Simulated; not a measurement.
YSb2:

```
Sb Y
1.0
     1.80125   -3.18501    0.00000
     1.80125    3.18501    0.00000
     0.00000    0.00000    7.51645
Sb Y
2 1
Direct
  0.00000 0.50000 0.32623
  0.50000 0.00000 0.67376
  0.00000 0.00000 0.00000
```

The cell comes from a database or a generator and needn't be the stable form of this composition.

Base run:

* Program: an electronic-structure code
* Functional: PBE
* Potentials or basis: built-in PAW
* Cutoff: 420 eV (not typed: the program's choice for these potentials)
* k mesh: 9 × 9 × 4
* Occupations: fermi-dirac, width 0.05 eV
* Spin: no spin polarisation
* Hubbard terms: Y d U = 4 eV

Its results: band gap on the k mesh none (metal or under the smearing width); pressure 3.3 GPa; largest force 0.215 eV/Å.

Task: After a change of settings the same cell gave: band gap on the k mesh none (metal or under the smearing width); pressure 5.5 GPa; largest force 0.398 eV/Å. Which change was it?
A. hubbard terms from Y d U = 4 eV to Y d U = 1 eV
B. hubbard terms from Y d U = 4 eV to none; hubbard projectors from ortho-atomic (the default) to none
C. hubbard terms from Y d U = 4 eV to Y d U = 6 eV

Result: C.

Caveats: spin-orbit coupling is left out, which moves the levels of the heavy elements; U without spin polarisation on a metal has little footing; the U is typed as a test and isn't derived for this compound.

Wall time of the runs with 3 atoms in the input: PBE+U band structure (7 runs), 21 to 28 s each; PBE band structure, 24 s. They ran on 2 threads of Arm Neoverse V1. Launch command: `dft run input.yaml --threads 2 --pin off --max-ram 5632MiB --backend cpu --events-out ev --progress --plain --runs-dir out`. The times give a sense of scale, and aren't a controlled comparison. The hosts were shared, and the program was a development build.
